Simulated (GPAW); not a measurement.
A run of GPAW 26.7.0 is set up as follows.

run.py

```python
from ase import Atoms
from ase.calculators.mixing import SumCalculator
from ase.filters import FrechetCellFilter
from ase.io import write
from ase.optimize import BFGS
from dftd4.ase import DFTD4
from gpaw import GPAW, PW, setup_paths

setup_paths.insert(0, '.')

atoms = Atoms(['Pd', 'Ti'],
              cell=[[3.18, 0.0, 0.0],
                    [0.0, 3.18, 0.0],
                    [0.0, 0.0, 3.18]],
              scaled_positions=[[0.0, 0.0, 0.0],
                                [0.5, 0.5, 0.5]],
              pbc=True)

calc = GPAW(mode=PW(600),
            xc='PBEsol',
            kpts={'size': (8, 8, 8), 'gamma': True},
            occupations={'name': 'fermi-dirac', 'width': 0.05},
            nbands=27,
            convergence={'density': 1e-05, 'forces': 0.0001},
            maxiter=150,
            txt='gpaw.txt')
atoms.calc = SumCalculator([calc, DFTD4(method='pbesol')])
opt = BFGS(FrechetCellFilter(atoms), trajectory='relax.traj', logfile='-')
done = opt.run(fmax=0.02, steps=60)
calc.write('gs.gpw')
write('result.traj', atoms)
print('Converged:', done)
print('Cell:', atoms.cell.cellpar().round(4))
print('Volume:', round(atoms.get_volume(), 4))
print(atoms.get_scaled_positions().round(5))
```

Potentials or basis: PAW data sets generated in the run's folder for this functional, pw.

The run is started by

```console
$ gpaw-setup -f PBEsol Pd Ti
$ OMP_NUM_THREADS=1 python run.py
```

Predict the dispersion energy per atom.

-0.197 eV.

What does it give for the relaxed volume?

15.22 Å³/atom.

The path:
| step | energy change (eV) | largest force (eV/Å) | pressure (GPa) | volume (Å³) |
| --- | --- | --- | --- | --- |
| 1 | 0.0000 | 0.0000 | -8.54 | 32.16 |
| 2 | -0.0249 | 0.0000 | -5.92 | 31.57 |
| 3 | -0.0424 | 0.0000 | 0.48 | 30.36 |
| 4 | -0.0429 | 0.0000 | -0.02 | 30.45 |

Caveat: the real-space grid changes only in steps as the cell moves; pairwise dispersion overbinds metals, which lowers pressure and volume.

Cost: the PBEsol+D4 cell relaxation behind this (2 atoms in its input) took 2.3 min on one thread of Arm Neoverse N1. The host was shared, so the time is rough.
